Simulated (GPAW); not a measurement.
Wanted: a Python script for a GPAW 26.7.0 run.

| Item | Value |
| --- | --- |
| Task | single point |
| Functional | PBE |
| Potentials or basis | GPAW PAW data sets (gpaw-data 1.2.1) |
| Cutoff | 600 eV |
| Basis | pw |
| k mesh | 8 × 8 × 8 |
| Occupations | fermi-dirac, width 0.05 eV |
| Spin | no spin polarisation |
| Maxiter | 150 |

The structure of YZn lies in YZn.xyz:

```xyz
2
Lattice="3.5600000000 0.0000000000 0.0000000000 0.0000000000 3.5600000000 0.0000000000 0.0000000000 0.0000000000 3.5600000000" Properties=species:S:1:pos:R:3 pbc="T T T"
Y      0.0000000000      0.0000000000      0.0000000000
Zn     1.7800000000      1.7800000000      1.7800000000
```

The input as run:

run.py

```python
from ase.io import read
from gpaw import PW
from gpaw.dft import DFT

atoms = read('YZn.xyz')

dft = DFT(atoms,
          mode=PW(600),
          xc='PBE',
          kpts={'size': (8, 8, 8), 'gamma': True},
          occupations={'name': 'fermi-dirac', 'width': 0.05},
          nbands=22,
          convergence={'density': 1e-05, 'energy': 1e-05},
          maxiter=150,
          txt='gpaw.txt')
print(f'Energy: {dft.calculate_energy():.6f} eV')
print('Forces (eV/A):')
print(dft.calculate_forces().round(4))
print('Stress (eV/A^3):', dft.calculate_stress().round(6))
dft.write_gpw_file('gs.gpw')
```

Potentials or basis: GPAW PAW data sets (gpaw-data 1.2.1), pw.

Launch:

```console
$ OMP_NUM_THREADS=1 python run.py
```

Results of the run:

- Pressure: 0.9 GPa
- Band gap on the k mesh: none (metal or under the smearing width)

Wall time 34 s on 1 thread of AMD EPYC 7R43 64-Core Processor (Zen 3) (shared host), peak memory 0.16 GiB.
